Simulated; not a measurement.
# CuCl: stress in a strained cell, part 2 of 2

Aim: deform CuCl (zz strain of -2 %) and compute stress, forces and field gradients with LAPW, PAW and all-electron datasets made for the crystal.

DFT PBE; a database cell (COD). «Crystal datasets» are all-electron PAW datasets made for this crystal.

## 5. Datasets made for this crystal

input.yaml

```yaml
crystal:
  lattice:
    - [3.9100002906, 0.0, 0.0]
    - [-1.9550001453, 3.3861595805, 0.0]
    - [0.0, 0.0, 6.2916]
  atoms:
    - { symbol: Cu, position: [0.3333333333, 0.6666666667, 0.0] }
    - { symbol: Cu, position: [0.6666666667, 0.3333333333, 0.5] }
    - { symbol: Cl, position: [0.3333333333, 0.6666666667, 0.385] }
    - { symbol: Cl, position: [0.6666666667, 0.3333333333, 0.885] }
kpoints:
  mp_grid: { grid: [12, 12, 7] }
scf:
  occupations: { method: fermi_dirac, width: 0.03 }
hamiltonian:
  xc: pbe
  pseudopotentials: { kind: all_electron, datasets: crystal }
output:
  forces: true
  stress: true
  eigenvalues: true
  efg: { contact_densities: true }
```

Command:

```
$ dft run input.yaml --threads 1 --pin off --max-ram 6144MiB --backend cpu --events-out ev --progress --plain --runs-dir out
```

Standard output:

```text
hamiltonian.pseudopotentials.datasets: crystal makes datasets for this crystal and solves the spheres of its atoms anew in each pass: cutoff 280.0 eV, the density's 1120.0 eV; for an error of 0.50 meV an atom under PBE, 2.0 meV for the cell; an energy difference from a run of another recipe may be off by several times the error for the cell, under r2SCAN by more, where some 0.1 meV an atom stays at smaller errors; Cl in spheres of 1.101 Å, 7 of its electrons in bands; Cu in spheres of 1.265 Å, 11 of its electrons in bands, 8 on its site; only band paths and densities of states list, in semicore columns, the levels of the semicore shells that are solved separately: 3s of Cu, 3p of Cu
Engine: dft
Pseudopotentials: kind: all_electron
Pseudopotential: Cu, paw, valence charge 19, recommended cutoff 280 eV (normal), Koelling and Harmon's equation, gaussian nucleus
Pseudopotential: Cl, paw, valence charge 7, recommended cutoff 280 eV (normal), Koelling and Harmon's equation, gaussian nucleus
Functional definition: PBE
  parameter kappa = 0.804
  parameter beta = 0.06672455060314922
  exchange = pbe_x(kappa = kappa, mu = beta*pi^2/3)
  correlation = pbe_c(beta = beta)
Crystal: 4 atoms, lattice volume = 83.300 Å³
Basis set: ecut = 280 eV, 905 PW (Γ), exchange–correlation on 48×48×72 points (8 copies of the dense FFT grid, shifted against one another)
Bands: 22, of which v1, the nominal top of the filled ones, is band 18 counted from 1 (17 counted from 0)
Symmetry: 12 space group operations
Space group: P63mc (ITA 186), of the structure as read, at distance tolerance 4.4e-5 Å
k-points: 76 of 1008 (time reversal used)
Non-local potential: Cu, projectors of the file, l = 0: 1, l = 1: 1, l = 2: 2
Non-local potential: Cl, projectors of the file, l = 0: 1, l = 1: 1, l = 2: 2
PAW form: soft (Blöchl's): semilocal exchange-correlation on the pseudo side does not see the compensation charge
PAW one-centre angular grid: Cu, 590 points (default); XC on its mesh's 1897 points in the sphere
PAW one-centre angular grid: Cl, 110 points (default); XC on its mesh's 1907 points in the sphere
Initial density: superposition of atomic densities (neutral atoms: chi_scale 0, normalization atom)
Initial wavefunctions: pseudopotential atomic-orbital guess
Functional: x = pbe(κ = 0.804, μ = 0.2195149727645171), c = pbe(β = 0.06672455060314922)
iter 1 solved again at ethr=4.29e-3 eV; its pass at ethr=1.00e-1 eV (dr2=1.54e0 eV) is discarded
SCF iter   1: F=—  HF=-115186.471090 eV  |F-HF|=—  |Δ(HF+E_count)|=         —  Δρ=3.63e-2  dr2=1.46e0  ethr=4.29e-3  ⟨swp⟩=3.7  Hψ=8836  notcnv=0
preconditioner: auto → Resta (q_TF=auto, 2.372 Å⁻¹)  ε∞=9.8  [insulator: Δε(μ)=0.076 eV  Ē_g=8.250 eV  σ=0.030 eV  W_gap=0.54  n_scr=22 (ndim 8)  ℏωp=24.4 eV  f_vac=0.036  D(μ)=0.14/eV (n_scr^D=0)  ε∞_Penn≈9.8]
SCF iter   2: F=—  HF=-115186.284159 eV  |F-HF|=—  |Δ(HF+E_count)|=   1.87e-1  Δρ=1.58e-2  dr2=1.62e-1  ethr=4.05e-3  ⟨swp⟩=3.1  Hψ=4396  notcnv=0  defer=2
SCF iter   3: F=—  HF=-115186.172785 eV  |F-HF|=—  |Δ(HF+E_count)|=   1.11e-1  Δρ=1.47e-2  dr2=2.08e-1  ethr=4.49e-4  ⟨swp⟩=4.1  Hψ=4845  notcnv=0  defer=1
iter 4 solved again at ethr=4.17e-5 eV; its pass at ethr=4.49e-4 eV (dr2=1.50e-2 eV) is discarded
SCF iter   4: F=—  HF=-115186.129163 eV  |F-HF|=—  |Δ(HF+E_count)|=   4.36e-2  Δρ=4.24e-3  dr2=1.48e-2  ethr=4.17e-5  ⟨swp⟩=2.2  Hψ=7841  notcnv=0  defer=6
SCF iter   5: F=—  HF=-115186.131333 eV  |F-HF|=—  |Δ(HF+E_count)|=   2.17e-3  Δρ=2.73e-3  dr2=5.32e-3  ethr=4.12e-5  ⟨swp⟩=3.1  Hψ=3675  notcnv=0  defer=3
SCF iter   6: F=—  HF=-115186.134417 eV  |F-HF|=—  |Δ(HF+E_count)|=   3.08e-3  Δρ=1.42e-3  dr2=1.79e-3  ethr=1.48e-5  ⟨swp⟩=2.3  Hψ=3358  notcnv=0  defer=2
SCF iter   7: F=—  HF=-115186.134755 eV  |F-HF|=—  |Δ(HF+E_count)|=   3.39e-4  Δρ=2.34e-4  dr2=7.23e-5  ethr=4.97e-6  ⟨swp⟩=3.0  Hψ=4544  notcnv=0  defer=2
SCF iter   8: F=—  HF=-115186.134901 eV  |F-HF|=—  |Δ(HF+E_count)|=   1.45e-4  Δρ=1.75e-4  dr2=2.23e-5  ethr=2.01e-7  ⟨swp⟩=3.1  Hψ=4214  notcnv=0
SCF iter   9: F=—  HF=-115186.134908 eV  |F-HF|=—  |Δ(HF+E_count)|=   7.56e-6  Δρ=5.32e-5  dr2=2.42e-6  ethr=6.19e-8  ⟨swp⟩=3.0  Hψ=3654  notcnv=0
SCF iter  10: F=—  HF=-115186.134911 eV  |F-HF|=—  |Δ(HF+E_count)|=   2.60e-6  Δρ=1.28e-5  dr2=1.78e-7  ethr=6.72e-9  ⟨swp⟩=4.0  Hψ=4404  notcnv=0
SCF iter  11: F=-115186.134911 eV  HF=-115186.134911 eV  |F-HF|=6.90e-9  |Δ(HF+E_count)|=   8.69e-8  Δρ=2.49e-6  dr2=7.33e-9  ethr=4.94e-10  ⟨swp⟩=3.0  Hψ=4043  notcnv=0
SCF 1 converged in 11 iterations: F = -115186.134911 eV  dr2 = 7.33e-9
  Residual-converged pass: ⟨swp⟩=4.0  Hψ=4610  notcnv=0  max |occ|·‖R‖ = 6.5e-6 eV (tolerance 6.7e-6 eV)  dr2=7.19e-9  dr2_onsite=3.58e-9  max |Δocc| = 5.2e-12
SCF converged after 11 iterations
Free energy (F): -115186.134911 eV
Harris-Foulkes:  -115186.134911 eV  (|F-HF|=6.90e-9)
Internal energy: -115186.134910 eV  (E = F + TS)
E sigma→0 (E₀):  -115186.134910 eV
Entropy (-TS):   -0.000001 eV (-0.000 meV/atom)
Past the cutoff: the bands carry plane waves up to 1.75 times it, of which those up to 1.5 times it add -0.000326 eV an atom, each by itself; the spheres take 0.000363 eV an atom off the energy for waves past 1.75 times it
By the cutoff:   a pressure is off by up to 0.008 GPa (1.2 times the spheres' own share and the shells' term, over an atom's volume, and 0.004 GPa: a bound that held against runs at twice the plane waves)
Past the cutoffs: a stress includes 0.0027 GPa for waves and charges beyond them, in addition to the slope of what the spheres take
In the spheres:  the bands' charges fall short by 1.0e-7 e at most (sound up to 1e-3), those of shells solved beside the bands by 4.9e-8 e (sound up to 5e-4)
Fermi energy:    7.345843 eV
--- Per-component energies (eV) ---
  The terms above E_closure are by the made datasets' own strengths, without shells solved beside the bands.
--- Forces (eV/Å), atoms counted from 1 ---
  atom   1  Cu     0.00000000     0.00000000     0.04049179
  atom   2  Cu     0.00000000    -0.00000000     0.04049179
  atom   3  Cl     0.00000000     0.00000000    -0.04048853
  atom   4  Cl     0.00000000    -0.00000000    -0.04048853
  max |Σ_I F_I| component: 6.51e-6 eV/Å
--- Stress (GPa, compression-positive) ---
       -1.894271      -0.000000      -0.000000
        0.000000      -1.894271       0.000000
        0.000000       0.000000      -1.434253
  P = ⅓ Tr σ = -1.7409 GPa (-17.409 kbar)
  It holds what live shells' own plane waves past their cutoff add
--- PAW observables at the nuclei: V_zz in 10²¹ V/m², potentials from the cell's mean, atoms counted from 1 ---
  atom   1  Cu V_zz =    +0.527225   η = 0.0000   by run symmetry: allowed
            electrostatic potential = -3753.599997 V   contact ρ = 147605.652863 e/Å³
  atom   2  Cu V_zz =    +0.527225   η = 0.0000   by run symmetry: allowed
            electrostatic potential = -3753.599997 V   contact ρ = 147605.652863 e/Å³
  atom   3  Cl V_zz =    -1.069959   η = 0.0000   by run symmetry: allowed
            electrostatic potential = -1774.004086 V   contact ρ = 24119.744578 e/Å³
  atom   4  Cl V_zz =    -1.069959   η = 0.0000   by run symmetry: allowed
            electrostatic potential = -1774.004086 V   contact ρ = 24119.744578 e/Å³
--- Band table (eV; the first three rows and the last of 76) ---
  k-point 0: bands = ["-9.7514", "-9.3446", "0.7707", "2.2119", "2.2119", "2.2786", "2.2786", "2.4660", "5.6252", "5.6252", "5.8188", "5.8188", "5.8800", "6.6209", "6.6209", "6.8822", "7.0762", "7.0762", "7.5513", "9.5656"]
  k-point 1: bands = ["-9.7324", "-9.3660", "0.8357", "2.2145", "2.2145", "2.2746", "2.2746", "2.3496", "5.6375", "5.6375", "5.8130", "5.8130", "5.9272", "6.6396", "6.6396", "6.7704", "7.0509", "7.0509", "7.8100", "9.5620"]
  k-point 2: bands = ["-9.6787", "-9.4253", "1.0244", "2.0526", "2.2222", "2.2222", "2.2637", "2.2637", "5.6710", "5.6710", "5.7941", "5.7941", "6.0554", "6.5949", "6.6948", "6.6948", "6.9811", "6.9811", "8.3480", "9.5189"]
  k-point 75: bands = ["-9.2615", "-9.2615", "0.9576", "0.9576", "1.5599", "1.6621", "2.4111", "2.4111", "5.5403", "5.5761", "5.7965", "5.7965", "5.9857", "6.0123", "6.0123", "6.0178", "6.3333", "6.3333", "11.3843", "11.3843"]
```

Run time: 53 s. Hardware: 1 thread of Arm Neoverse V1, shared host; peak memory 0.9 GiB.

Read from it: pressure -1.74 GPa; gap on the k mesh 0.48 eV; largest force 0.040 eV/Å; Vzz Cu1 0.53 (η = 0.00), Cl3 -1.07 (η = 0.00) (10²¹ V/m²).

## 6. Side by side

Stress (GPa, compression positive):

```
          method     xx     yy     zz    yz    xz    xy
            LAPW  -1.89  -1.89  -1.43  0.00  0.00  0.00
             PAW  -1.93  -1.93  -1.46  0.00  0.00  0.00
crystal datasets  -1.89  -1.89  -1.43  0.00  0.00  0.00
```

Forces (eV/Å):

| atom | LAPW x | LAPW y | LAPW z | PAW x | PAW y | PAW z | crystal datasets x | crystal datasets y | crystal datasets z |
| --- | --- | --- | --- | --- | --- | --- | --- | --- | --- |
| Cu1 | 0.000 | 0.000 | 0.040 | 0.000 | 0.000 | 0.040 | 0.000 | 0.000 | 0.040 |
| Cu2 | 0.000 | 0.000 | 0.040 | 0.000 | 0.000 | 0.040 | 0.000 | 0.000 | 0.040 |
| Cl3 | 0.000 | 0.000 | -0.040 | 0.000 | 0.000 | -0.040 | 0.000 | 0.000 | -0.040 |
| Cl4 | 0.000 | 0.000 | -0.040 | 0.000 | 0.000 | -0.040 | 0.000 | 0.000 | -0.040 |

| method | pressure (GPa) | gap on the k mesh (eV) | largest force (eV/Å) | Vzz Cu1 (10²¹ V/m²) | Vzz Cl3 (10²¹ V/m²) | SCF cycles, all passes |
| --- | --- | --- | --- | --- | --- | --- |
| LAPW | -1.74 | 0.48 | 0.040 | – | – | 10 |
| PAW | -1.77 | 0.47 | 0.040 | 0.54 | -1.08 | 7 |
| crystal datasets | -1.74 | 0.48 | 0.040 | 0.53 | -1.07 | 11 |

## 7. Summary of results

The summary covers parts 1 to 2.

```
                                 quantity                                              value
                                 pressure  LAPW -1.74, PAW -1.77, crystal datasets -1.74 GPa
largest shear or deviatoric stress (LAPW)                                           0.31 GPa
```

The largest part of the stress beyond the pressure is 0.31 GPa in size, in the zz component; the atoms are carried along and not relaxed. No run of the undeformed cell stands beside it, so the pressure holds what the given cell had before the change. PAW: stress within 0.03 GPa of LAPW, forces within 1 meV/Å. Crystal datasets: stress within 0.01 GPa of LAPW, forces within 1 meV/Å.
